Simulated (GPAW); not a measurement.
# Mo2SeS3 (P3m1) in GPAW: reference runs

Reference runs on Mo2SeS3: the cell as given and a disturbed copy.

All numbers are computed with GPAW 26.7.0; they aren't measurements. Logs are shortened: lines on timing, memory, paths and dates and some standing lists are left out, and cuts for length are marked. The log counts tension as positive stress, the text compression.

## Step 1: The structure

The structure is trigonal, space group P3m1 (No. 156). Conventional cell: a = 3.217 Å, b = 3.217 Å, c = 13.092 Å, α = 90.00°, β = 90.00°, γ = 120.00°. Mo (site symmetry 3m) has 3 S at 2.41 Å and 3 Se at 2.52 Å as nearest neighbours. Mo (site symmetry 3m) is surrounded by 6 S at 2.41 Å. Around Se (site symmetry 3m) lie 3 Mo at 2.52 Å. S (site symmetry 3m) is surrounded by 3 Mo at 2.41 Å. S (site symmetry 3m) has 3 Mo at 2.41 Å as nearest neighbours. Around S (site symmetry 3m) lie 3 Mo at 2.41 Å.

The cell comes from a database or a generator and needn't be the stable form of this composition.

## Step 2: Single point, PBEsol

run.py reads:

```python
from ase import Atoms
from ase.dft.bandgap import bandgap
from ase.io import write
from ase.units import GPa
from gpaw import GPAW, PW, setup_paths

setup_paths.insert(0, '.')

atoms = Atoms(['Mo', 'Mo', 'Se', 'S', 'S', 'S'],
              cell=[[3.2172830351, 0.0, 0.0],
                    [-1.6086415176, 2.7862488396, 0.0],
                    [0.0, 0.0, 13.09156565]],
              scaled_positions=[[0.0, 0.0, 0.25673034],
                                [0.3333333333, 0.6666666667, 0.74771524],
                                [0.3333333333, 0.6666666667, 0.12666645],
                                [0.3333333333, 0.6666666667, 0.37352606],
                                [0.0, 0.0, 0.62991674],
                                [0.0, 0.0, 0.86544516]],
              pbc=True)

calc = GPAW(mode=PW(600),
            xc='PBEsol',
            kpts={'size': (10, 10, 2), 'gamma': True},
            occupations={'name': 'fermi-dirac', 'width': 0.05},
            nbands=46,
            convergence={'density': 1e-05, 'energy': 1e-05},
            maxiter=150,
            txt='gpaw.txt')
atoms.calc = calc
energy = atoms.get_potential_energy()
forces = atoms.get_forces()
stress = atoms.get_stress()
calc.write('gs.gpw')
write('result.traj', atoms)
print(f'Energy: {energy:.6f} eV')
print('Forces (eV/A):')
print(forces.round(4))
print('Stress (GPa):', (stress / GPa).round(3))
print('Fermi level:', round(calc.get_fermi_level(), 4), 'eV')
print(f'Gap: {bandgap(calc)[0]:.4f} eV, direct: {bandgap(calc, direct=True)[0]:.4f} eV')
```

Potentials or basis: PAW data sets generated in the run's folder for this functional, pw.

On the command line:

```
$ gpaw-setup -f PBEsol Mo S Se
$ OMP_NUM_THREADS=1 python run.py
```

gpaw.txt:

```text
__  _  _
 | _ |_)|_||  |
 |__||  | ||/\| - 26.7.0

Input parameters:
  mode=PW(ecut=600.0),
  convergence={'density': 1e-05, 'energy': 1e-05},
  kpts=MonkhorstPack(size=(10, 10, 2), gamma=True),
  maxiter=150,
  nbands=46,
  occupations=Occupations(name='fermi-dirac', width=0.05),
  xc=XC(name='PBEsol')

Diagonalizing LCAO Hamiltonian
Converting LCAO to pw mode

       S
         Mo

       S

         S

       Mo
         Se

Atoms  # Å, Bohr magnetons
|   | symbol |         x |        y |         z |    initial magnetic moments |
|---|--------|-----------|----------|-----------|-----------------------------|
| 0 |     Mo |  0.000000 | 0.000000 |  3.361002 | ( 0.0000,  0.0000,  0.0000) |
| 1 |     Mo | -0.000000 | 1.857499 |  9.788763 | ( 0.0000,  0.0000,  0.0000) |
| 2 |     Se | -0.000000 | 1.857499 |  1.658262 | ( 0.0000,  0.0000,  0.0000) |
| 3 |      S | -0.000000 | 1.857499 |  4.890041 | ( 0.0000,  0.0000,  0.0000) |
| 4 |      S |  0.000000 | 0.000000 |  8.246596 | ( 0.0000,  0.0000,  0.0000) |
| 5 |      S |  0.000000 | 0.000000 | 11.330032 | ( 0.0000,  0.0000,  0.0000) |

Unit cell  # Å
| periodic |         x |        y |         z |   lengths |     angles |
|----------|-----------|----------|-----------|-----------|------------|
|      yes |  3.217283 | 0.000000 |  0.000000 |  3.217283 |  90.000000 |
|      yes | -1.608642 | 2.786249 |  0.000000 |  3.217283 |  90.000000 |
|      yes |  0.000000 | 0.000000 | 13.091566 | 13.091566 | 120.000000 |

Number of symmetries: 6
Symmetry operations  # r_c * U_cc + t_c -> r_c
|   | kind |            matrix            |
|---|------|------------------------------|
| 0 |  σ   |  1, 1, 0,  0,-1, 0,  0, 0, 1 |
| 1 |  E   |  1, 0, 0,  0, 1, 0,  0, 0, 1 |
| 2 |  C3  |  0, 1, 0, -1,-1, 0,  0, 0, 1 |
| 3 |  σ   |  0,-1, 0, -1, 0, 0,  0, 0, 1 |
| 4 |  σ   | -1, 0, 0,  1, 1, 0,  0, 0, 1 |
| 5 |  C3  | -1,-1, 0,  1, 0, 0,  0, 0, 1 |

BZ-sampling:
  Number of BZ points: 200
  Number of IBZ points: 28

  Monkhorst-Pack size: [10, 10, 2]
  Monkhorst-Pack shift: [0.05, 0.05, 0.25]

K-points  # in reciprocal-cell coordinates
|     |                                coordinates |     weight |
|-----|--------------------------------------------|------------|
|   0 | (  0.00000000,   0.00000000,   0.00000000) | 0.00500000 |
|   1 | (  0.00000000,   0.00000000,   0.50000000) | 0.00500000 |
|   2 | (  0.10000000,   0.00000000,   0.00000000) | 0.03000000 |
|   3 | (  0.10000000,   0.00000000,   0.50000000) | 0.03000000 |
|   4 | (  0.20000000,  -0.10000000,   0.00000000) | 0.03000000 |
|   5 | (  0.20000000,  -0.10000000,   0.50000000) | 0.03000000 |
|   6 | (  0.20000000,   0.00000000,   0.00000000) | 0.03000000 |
|   7 | (  0.20000000,   0.00000000,   0.50000000) | 0.03000000 |
|   8 | (  0.30000000,  -0.10000000,   0.00000000) | 0.06000000 |
|   9 | (  0.30000000,  -0.10000000,   0.50000000) | 0.06000000 |
| ... |                                            |            |
|  27 | (  0.50000000,   0.50000000,   0.50000000) | 0.01500000 |

Plane wave coefficients: 3961
Cutoff: 600.0 eV

Spin-components: 1 (collinear spins)
Bands:           46
Projectors:      32
Spin-degeneracy: 2
Datatype:        complex128

Parallelization:
  kpt:    1
  domain: 1
  band:   1

Density:
  Valence electrons: 52.0
  Components: 1
  Grid points: [20 20 75]
  Charge: 0.0  # |e|

Potential:
  Grid points: [20 20 75]

species:
  Mo:
    name:    Molybdenum
    Z:       42.0
    valence: 14
    core:    28
    charge:  0.0  # [|e|]
    compensation charges:
      type: gauss
      rc: 0.38  # [Å]
      lmax: 2
    cutoffs:
      filter: 2.16  # [Å]
      core: 1.42  # [Å]
    projectors
    | kind |    occ | energy [eV] | rcut [Å] |
    |------|--------|-------------|----------|
    |   4s |  2.000 |     -64.262 |    1.238 |
    |   5s |  1.000 |      -4.116 |    1.238 |
    |   4p |  6.000 |     -38.461 |    1.296 |
    |   5p |  0.000 |      -1.012 |    1.296 |
    |   4d |  5.000 |      -3.770 |    1.296 |
    |    d |        |      23.442 |    1.296 |

    Using partial waves for Mo as LCAO basis

  Se:
    name:    Selenium
    Z:       34.0
    valence: 6
    core:    28
    charge:  0.0  # [|e|]
    compensation charges:
      type: gauss
      rc: 0.27  # [Å]
      lmax: 2
    cutoffs:
      filter: 1.77  # [Å]
      core: 2.67  # [Å]
    projectors
    | kind |    occ | energy [eV] | rcut [Å] |
    |------|--------|-------------|----------|
    |   4s |  2.000 |     -17.281 |    0.847 |
    |   4p |  4.000 |      -6.511 |    1.005 |
    |    s |        |       9.930 |    0.847 |
    |    p |        |      20.700 |    1.005 |
    |    d |        |       0.000 |    0.847 |

    Using partial waves for Se as LCAO basis

  S:
    name:    Sulfur
    Z:       16.0
    valence: 6
    core:    10
    charge:  0.0  # [|e|]
    compensation charges:
      type: gauss
      rc: 0.24  # [Å]
      lmax: 2
    cutoffs:
      filter: 1.77  # [Å]
      core: 1.66  # [Å]
    projectors
    | kind |    occ | energy [eV] | rcut [Å] |
    |------|--------|-------------|----------|
    |   3s |  2.000 |     -17.192 |    0.974 |
    |   3p |  4.000 |      -6.978 |    0.979 |
    |    s |        |      10.020 |    0.974 |
    |    p |        |      20.234 |    0.979 |
    |    d |        |       0.000 |    0.900 |

    Using partial waves for S as LCAO basis

Reference energy: -318728.352063  # eV

eigensolver:
  PPCG
  Converge bands: occupied
  niter=2

density mixing:
  MSR1-Mixer
  Pratt-step length: 0.05
  Maximum mixing coefficient: 0.75
  Old densities: 10
  SVD Regularization: 0.005
  Good broyden scale: 1.0
  Trust region scale: 1.0
  Backstep threshold: 4.0
  History deletion threshold: 6.0
  Fourier metric: weight=20.0, sigma=0.015

occupation numbers:
  Fermi-Dirac:
    width: 0.0500  # eV

poisson solver:
  ecut: 4800.0  # eV

xc functional:
  name: PBEsol with 2 nearest neighbor stencil

convergence criteria:
- Maximum integral of absolute [dens]ity change: 1e-05 electrons / valence electron
- Maximum [total energy] change in last 3 cyles: 1e-05 eV / valence electron
- Maximum integral of absolute [eigenst]ate change: 4e-08 eV^2 / valence electron
maximum number of iterations: 150

SCF iterations
|iter     | |      energy | eigst |  dens |
|---------|-|-------------|-------|-------|
|iter:   1| |  -49.292120 | +0.55 |       |
|iter:   2| |  -48.515749 | -1.17 | -1.00 |
|iter:   3| |  -46.672266 | -1.16 | -1.07 |
|iter:   4| |  -46.698154 | -1.77 | -1.44 |
|iter:   5| |  -46.500659 | -2.37 | -1.62 |
|iter:   6| |  -46.499936 | -2.77 | -1.83 |
|iter:   7| |  -46.475405 | -3.12 | -1.98 |
|iter:   8| |  -46.470277 | -3.62 | -2.32 |
|iter:   9| |  -46.469758 | -4.43 | -2.85 |
|iter:  10| |  -46.469743 | -5.57 | -3.25 |
|iter:  11| |  -46.469742c| -6.45 | -3.73 |
|iter:  12| |  -46.469742c| -7.59c| -4.43 |
|iter:  13| |  -46.469742c| -8.34c| -5.06c|

Converged in 13 steps
Energy contributions relative to reference atoms: (reference = -318728.352063)

Energy contributions:
  Kinetic:          -7.454439
  Coulomb:          -5.608962
  Zero:             -0.297182
  External:          0.000000
  Xc:              -33.109158
  Entropy:          -0.000004
  Spinorbit:         0.000000
  ----------------------------
  Free energy:     -46.469744
  Extrapolated:    -46.469742

dipole moment: (-23.172254, -24.377763, -0.509202)  # |e|*Ang

Fermi level: 7.677
Eigenvalues  # (at kpt = [0.000, 0.000, 0.000])
| band index |      eig [eV] | occ [0-2] |
|------------|---------------|-----------|
|          0 |       -54.270 |     2.000 |
|        ... |               |           |
|         18 |         4.457 |     2.000 |
|         19 |         4.987 |     2.000 |
|         20 |         4.987 |     2.000 |
|         21 |         5.745 |     2.000 |
|         22 |         5.745 |     2.000 |
|         23 |         5.837 |     2.000 |
[... 8 lines left out ...]
|         32 |        10.144 |     0.000 |
|         33 |        10.144 |     0.000 |
|        ... |               |           |
|         45 |        19.669 |     0.000 |

Gap: 0.930 eV
Transition (v -> c):
  (s=0, k=0, n=25, [0.00, 0.00, 0.00]) -> (s=0, k=18, n=26, [0.40, 0.30, 0.00])
Direct/indirect transitions are different
Direct gap: 1.417 eV
Transition at: (s=0, k=18, n=25, [0.40, 0.30, 0.00])

Forces  # eV/Ang
|        x |        y |        z |
|----------|----------|----------|
| -0.00000 |  0.00000 |  0.03017 |  # Mo   0
|  0.00000 |  0.00000 |  0.01009 |  # Mo   1
|  0.00000 |  0.00000 |  0.12205 |  # Se   2
| -0.00000 |  0.00000 | -0.15686 |  # S    3
|  0.00000 |  0.00000 |  0.12791 |  # S    4
| -0.00000 | -0.00000 | -0.13317 |  # S    5

Stress tensor  # eV/Ang^3
|        x |         y |         z |
|----------|-----------|-----------|
| 0.024935 |  0.000000 |  0.000000 |
| 0.000000 |  0.024935 | -0.000000 |
| 0.000000 | -0.000000 |  0.010851 |

# Writing to gs.gpw (mode='')
```

It took 1.7 min on 1 thread of Arm Neoverse V2, shared host; peak memory 0.29 GiB.

What came out:

- Free energy: -46.4697 eV
- Pressure: -3.2 GPa
- Largest force: 0.157 eV/Å
- Band gap on the k mesh: 0.93 eV, indirect (least direct gap 1.42 eV)

Forces on the atoms (eV/Å):
```
Mo   0.000  0.000  0.030
Mo   0.000  0.000  0.010
Se   0.000  0.000  0.122
S    0.000  0.000 -0.157
S    0.000  0.000  0.128
S    0.000  0.000 -0.133
```

Levels at points of the mesh, in eV from the valence-band top:
```
           k point  band 22  band 23  band 24  band 25  band 26  band 27  band 28  band 29  band 30  band 31
(0.00, 0.00, 0.00)    -1.53    -1.53    -1.44    -0.85     0.00     1.98     1.98     2.29     2.29     2.50
(0.00, 0.00, 0.50)    -2.25    -1.53    -1.53    -0.39    -0.14     1.98     1.98     2.29     2.29     2.50
(0.50, 0.50, 0.00)    -2.27    -1.78    -1.33    -1.06    -1.05     1.39     1.78     1.89     2.20     2.88
(0.50, 0.50, 0.50)    -2.31    -1.78    -1.32    -1.07    -1.05     1.39     1.78     1.92     2.19     3.07
```

Caveat: this functional lacks dispersion, which binds the layers, so the pressure and a relaxed spacing across them are unreliable. A k mesh can miss the band edges.

## Step 3: Single point, PBEsol (atoms moved at random, drawn with an rms of 0.05 Å)

Edit run.py of step 2 so:

```diff
@@ -12,8 +12,8 @@
                     [0.0, 0.0, 13.09156565]],
-              scaled_positions=[[0.0, 0.0, 0.25673034],
-                                [0.3333333333, 0.6666666667, 0.74771524],
-                                [0.3333333333, 0.6666666667, 0.12666645],
-                                [0.3333333333, 0.6666666667, 0.37352606],
-                                [0.0, 0.0, 0.62991674],
-                                [0.0, 0.0, 0.86544516]],
+              scaled_positions=[[0.019611, 0.011552, 0.257858],
+                                [0.316478, 0.649362, 0.75124],
+                                [0.346116, 0.680704, 0.126607],
+                                [0.325452, 0.668194, 0.374382],
+                                [-0.009772, 0.002108, 0.628737],
+                                [0.002868, -0.003118, 0.866401]],
               pbc=True)
```

Potentials or basis: PAW data sets generated in the run's folder for this functional, pw.

On the command line:

```
$ gpaw-setup -f PBEsol Mo S Se
$ OMP_NUM_THREADS=1 python run.py
```

It took 6.3 min on 1 thread of Arm Neoverse V2, shared host; peak memory 0.6 GiB.

The run converged. Its results:

- Free energy: -46.3679 eV
- Pressure: -3.8 GPa
- Largest force: 1.624 eV/Å
- Band gap on the k mesh: 0.97 eV, indirect (least direct gap 1.42 eV)

Forces in eV/Å, atoms in the order of the input:
```
Mo  -0.922 -0.205 -0.270
Mo   0.344  0.858 -1.335
Se   0.246 -0.039  0.333
S    0.672  0.239 -0.064
S    0.041 -0.453  0.984
S   -0.381 -0.400  0.351
```

Stress tensor (GPa, compression positive):
```
-4.71 -0.64 -0.05
-0.64 -3.84  0.74
-0.05  0.74 -2.93
```

Levels at points of the mesh, in eV from the valence-band top:
```tsv
k point	band 23	band 24	band 25	band 26	band 27	band 28	band 29	band 30
(0.00, 0.00, 0.00)	-1.51	-1.28	-0.75	0.00	1.73	2.06	2.28	2.34
(0.00, 0.00, 0.50)	-1.63	-1.28	-0.31	-0.16	1.73	2.06	2.27	2.34
(0.00, 0.50, 0.00)	-1.67	-1.37	-1.20	-0.86	1.39	1.79	1.89	2.22
(0.00, 0.50, 0.50)	-1.66	-1.36	-1.21	-0.86	1.39	1.79	1.93	2.20
(0.50, 0.00, 0.00)	-1.74	-1.19	-1.05	-0.88	1.46	1.84	1.92	2.23
(0.50, 0.00, 0.50)	-1.73	-1.18	-1.06	-0.89	1.46	1.84	1.96	2.21
(0.50, 0.50, 0.00)	-1.76	-1.24	-1.15	-0.92	1.43	1.77	1.91	2.22
(0.50, 0.50, 0.50)	-1.76	-1.21	-1.17	-0.92	1.43	1.77	1.94	2.20
```

A k mesh can miss the band edges.
